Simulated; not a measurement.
# MnRh: enthalpy against pressure

MnRh, Pm-3m, a = 2.988 Å. The structure is a COD entry; whether it is the stable form wasn't checked. The program: PBEsol, PAW, 420 eV, Γ-centred 14×14×14 mesh on 2 atoms, Gaussian smearing 0.10 eV; collinear spin, largest moment 3.4 μB. Cell and atoms are relaxed at each pressure, and no other structure is tried, so the rows at high pressure may lie past a change of phase. y is the enthalpy over the state at zero pressure; there V0 = 13.334 Å³/atom. The pressures are the targets, met within 0.06 GPa.

```tsv
P (GPa)	y (eV/atom)
-2.0	-0.1673
0.0	0.0000
2.0	0.1656
5.0	0.4112
10.0	?
20.0	1.5957
40.0	3.0854
```

Fit y = c1 P + c2 P² + c3 P³ to the other rows, say what c1 and c2 mean, and predict the missing value.

Least squares on the rows shown. y = 0.083182 P − 0.00018863 P² + 9.3625×10⁻⁷ P³. Since dH/dP = V, c1 is V0: 0.083182 eV/GPa × 160.2 = 13.326 Å³ against 13.334; c2 = −V0/(2B0) gives B0 = 220 GPa, where a Birch–Murnaghan fit to the volumes of the same runs (not shown) gives 204 GPa: a cubic over this range folds the higher terms into c2. At P = 10.0 the fit asked for gives 0.8139 eV/atom. The run gave 0.8135 eV/atom, so the fit is 0.0004 eV/atom too high, a small miss on the scale of the series.

Only parallel moments were tried here. The moments are parallel here; the real alloy orders antiferromagnetically, with another cell and stiffness.

Run times: 7 of the runs behind this (inputs of 2 atoms) needed 26 to 40 s of wall time each (median 31 s), on one thread of Arm Neoverse V2 (where recorded). Among them: PBEsol cell relaxation, 27 s. Some hosts were shared, so the times are rough. The program was a development build.
